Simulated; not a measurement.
Computed with an electronic-structure code, DFT PBE, scalar-relativistic, plane waves, PAW. All cells share a 420 eV cutoff and Γ-centred k meshes spaced about 0.3 Å⁻¹ or finer (0.25 for metals, 2π included). No spin polarisation.

Temperature and zero-point effects are left out.

Compare these two cells of BeSe, each relaxed at this level.

A.

Space group F-43m (No. 216). a = 5.179 Å, b = 5.179 Å, c = 5.179 Å, α = 90.00°, β = 90.00°, γ = 90.00°
| atom | site | symmetry | x | y | z |
| --- | --- | --- | --- | --- | --- |
| Be | 4b | -43m | 0.5000 | 0.0000 | 0.0000 |
| Se | 4d | -43m | 0.2500 | 0.2500 | 0.7500 |

B.

Space group P6_3mc (No. 186). a = 3.652 Å, b = 3.652 Å, c = 6.018 Å, α = 90.00°, β = 90.00°, γ = 120.00°
```csv
atom,site,symmetry,x,y,z
Be,2b,3m.,0.6667,0.3333,0.8745
Se,2b,3m.,0.6667,0.3333,0.5005
```

**Question.** Which form is favoured at zero pressure, and by what margin per atom?

**Answer.** A is lower, by 7 meV/atom. A has the zinc blende type, space group F-43m (No. 216), 17.4 Å³/atom and a gap of 2.68 eV on its mesh; B has the wurtzite type, space group P6_3mc (No. 186), 17.4 Å³/atom and a gap of 3.33 eV. In A, Be is surrounded by 4 Se at 2.24 Å; around Se lie 4 Be at 2.24 Å. In B, around Be lie 4 Se at 2.24–2.25 Å; Se has 4 Be at 2.24–2.25 Å. Both come from trial cells of a structure search. A has the structure into which a cell as deposited in COD relaxes.

Kohn–Sham gaps at this level usually fall short of measured ones. With atoms moved at random, A and B came back.

Wall times, where recorded: PBE cell relaxation (4 runs, 2 to 4 atoms), 3.1 to 12 s each on one thread; PBE phonon run, 85 s on 3 threads. They ran on Intel Xeon Platinum 8259CL (Skylake/Cascade Lake). Launch command of the longest: `dft run input.yaml --threads 3 --pin off --max-ram 7680MiB --backend cpu --events-out ev --progress --plain --runs-dir out`. The times give a sense of scale, and aren't a controlled comparison. The hosts were shared, and the program was a development build.
